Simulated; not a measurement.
## What a change of settings does to a run on TiAu

Structure from Materials Project entry mp-11259 (possibly hypothetical), not relaxed further. The listed cell was then made from it by scaling, straining or moving an atom.

First run: DFT, PBEsol, all-electron PAW with datasets made for the crystal, scalar-relativistic.

Command: `dft run input.yaml --threads 1 --pin off --max-ram 3072MiB --backend cpu --events-out ev --progress --plain --runs-dir out` The run took about 38 s on 1 thread of a shared machine.

```yaml
crystal:
  lattice:
    - [3.278944, 0.0, 0.0]
    - [0.0, 3.278944, 0.0]
    - [0.0, 0.0, 3.278944]
  atoms:
    - { symbol: Ti, position: [0.5, 0.5, 0.5], spin: 1.0 }
    - { symbol: Au, position: [0.0243980989, 0.0, 0.0] }
magnetization:
  spin_polarized: true
kpoints:
  mp_grid: { grid: [10, 10, 10] }
scf:
  occupations: { method: fermi_dirac, width: 0.03 }
hamiltonian:
  xc: pbesol
  pseudopotentials: { kind: all_electron, datasets: crystal }
output:
  forces: true
  stress: true
  eigenvalues: true
  efg: { contact_densities: true }
```

Result: converged; pressure -6.40 GPa; largest force 0.138 eV/Å; moment 1.00 μB; 11 SCF iterations.

No spin–orbit coupling, which matters for the heavy atoms here.

The input is then changed:

```diff
@@ -7,4 +7,5 @@
     - { symbol: Ti, position: [0.5, 0.5, 0.5], spin: 1.0 }
     - { symbol: Au, position: [0.0243980989, 0.0, 0.0] }
+  symmetry: { detect: false }
 magnetization:
   spin_polarized: true
@@ -13,7 +14,9 @@
 scf:
   occupations: { method: fermi_dirac, width: 0.03 }
+  convergence: { dr2_threshold: 1.0e-05 }
 hamiltonian:
   xc: pbesol
   pseudopotentials: { kind: all_electron, datasets: crystal }
+  hubbard: { sites: [{ species: Ti, l: d, u_eff: 8.0 }], double_counting: fll }
 output:
   forces: true
```

Predict the outcome of the changed run.

It was refused before any iteration. The program says:
```
Error: 2 input errors — fix all and re-run
  2. hamiltonian.pseudopotentials.datasets: crystal with hamiltonian.hubbard without hamiltonian.hubbard.projectors: augmentation-sphere — beside datasets made for the crystal a Hubbard term projects on shells inside the augmentation spheres: set hamiltonian.hubbard.projectors: augmentation-sphere, with a U that was fitted under it, at the same cutoff radius
```
